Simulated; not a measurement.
## Calculated 135Ba NMR of the central transition for Ba₃Ca₂Si₂N₆

Cell: a Materials Project structure (computed, not necessarily an observed phase).

Space group C2/c (No. 15); a = 10.1488, b = 6.8840, c = 13.4410 Å, β = 101.89°.

| site | Wyckoff | site symmetry | x | y | z |
| --- | --- | --- | --- | --- | --- |
| Ba1 | 4e | 2 | 0.5000 | 0.0966 | 0.2500 |
| Ba3 | 8f | 1 | 0.5594 | 0.7619 | 0.4927 |
| Ca | 8f | 1 | 0.1514 | 0.0612 | 0.2185 |
| Si | 8f | 1 | 0.7792 | 0.8514 | 0.0795 |
| N15 | 8f | 1 | 0.9368 | 0.9536 | 0.1301 |
| N19 | 8f | 1 | 0.2873 | 0.0906 | 0.0540 |
| N23 | 8f | 1 | 0.6677 | 0.8979 | 0.1607 |

One atom of each set is listed; the run and its k-mesh use a cell of 26 atoms with edges of 6.13, 6.13, 13.44 Å.

All values are calculated (DFT, r2SCAN, plane waves and PAW, scalar-relativistic, 500 eV cutoff, Γ-centred 5×5×2 k-points, Fermi–Dirac smearing 0.02 eV), not measured.

135Ba has I = 3/2 and Q = 153.0 mb (Pyykkö 2018); at 28.2 T its Larmor frequency is ν₀ = 120.1 MHz (from the bare nuclear moment; shielding lowers the observed one by a per cent or two). Only the quadrupole interaction is simulated: positions count from each site's isotropic chemical shift, and shift anisotropy, dipolar and J coupling are left out.

Simulated pattern of one Ba site (static powder, Gaussian broadening 200 kHz):

(offset (kHz), height): (-2632.4, 0), (-2501.5, 4), (-2370.5, 16), (-2239.5, 24), (-2108.5, 25), (-1977.5, 26), (-1846.5, 27), (-1715.6, 28), (-1584.6, 30), (-1453.6, 31), (-1322.6, 32), (-1191.6, 34), (-1060.6, 36), (-929.7, 38), (-798.7, 41), (-667.7, 45), (-536.7, 49), (-405.7, 55), (-274.7, 65), (-143.8, 83), (-12.8, 100), (118.2, 90), (249.2, 64), (380.2, 39), (511.2, 29), (642.1, 26), (773.1, 24), (904.1, 23), (1035.1, 21), (1166.1, 14), (1297.1, 3), (1428.0, 0)

**Question.** Which |C_Q| and η does the pattern imply?

**Answer.** The pattern spans 3614 kHz before broadening and its centre of gravity is at -482 kHz, which fixes P_Q; the places of the horns and steps fix η. That gives P_Q = 48.1 MHz, |C_Q| = 42.1 MHz and η = 0.96, the values that the calculation gives site Ba3 (4 N at 2.69–2.91 Å; also 3 N at 3.21–3.34 Å). The other sites have |C_Q| = 24.4 MHz. The sign of C_Q can't be read from the pattern.

With ν_Q/ν₀ up to 0.18, terms beyond second order are no longer negligible.

The largest force is 0.3 eV/Å, so the atoms aren't at the calculated equilibrium and relaxing them would move these values. Without spin–orbit coupling (the program notes it for Ba) the gradients can shift by some per cent, and by up to a factor of two, as the program warns.

The run behind this (26 atoms in its input) needed 91 s on one thread of Intel Xeon 6975P-C (Granite Rapids). Launch command: `dft run input.yaml --threads 1 --pin off --max-ram 2560MiB --backend cpu --events-out ev --progress --plain --runs-dir out`. The host was shared, and the program was a development build.
